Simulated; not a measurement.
TiSe2:

```xyz
3
Lattice="3.5360 0.0000 0.0000 -1.7680 3.0623 0.0000 0.0000 0.0000 6.0040" Properties=species:S:1:pos:R:3 pbc="T T T"
Se    1.7680    1.0208    4.4718
Se    0.0000    2.0415    1.5322
Ti    0.0000    0.0000    0.0000
```

| Property | Result |
| --- | --- |
| Program | unnamed code |
| Task | relaxation of cell and atoms |
| Functional | LDA |
| Potentials or basis | built-in PAW |
| Cutoff | 420 eV (not typed: the program's choice for these potentials) |
| k mesh | 9 × 9 × 5 |
| Occupations | fermi-dirac, width 0.05 eV |
| Spin | no spin polarisation |

At the start: volume 21.67 Å³/atom.

**Question.** Where does the relaxation end?

**Answer.** It ends after 6 steps and the volume is 19.82 Å³/atom (-8.6 %); space group P-3m1 (No. 164, to 0.05 Å).

The path:
| step | energy change (eV) | largest force (eV/Å) | volume (Å³) |
| --- | --- | --- | --- |
| 1 | 0.0000 | 0.2816 | 65.01 |
| 2 | -0.0361 | 0.2167 | 56.29 |
| 3 | -0.0711 | 0.0165 | 60.30 |
| 4 | -0.0735 | 0.0252 | 59.66 |
| 5 | -0.0738 | 0.0007 | 59.45 |
| 6 | -0.0727 | 0.0007 | 59.45 |

Final structure:
```
Se Ti
1.0
     3.44163    0.00000    0.00000
    -1.72081    2.98053    0.00000
     0.00000    0.00000    5.79515
Se Ti
2 1
Cartesian
  1.7208 0.9935 4.2600
  0.0000 1.9870 1.5352
  0.0000 0.0000 0.0000
```

Caveat: the plane-wave basis is chosen anew once the cell has moved, so the energies of steps on either side of that aren't comparable; the PAW data sets come from PBE, with cores solved anew for the run's functional, which leaves a small shift of forces and pressure.

Cost: the LDA cell relaxation behind this (3 atoms in its input) needed 73 s (wall time) on 2 threads of Intel Xeon at 2.5 GHz (Skylake/Cascade Lake), with a peak memory of 0.43 GiB. Command: `dft run input.yaml --threads 2 --pin off --max-ram 5632MiB --backend cpu --events-out ev --progress --plain --runs-dir out`. The host was shared with other jobs. The program was a development build.
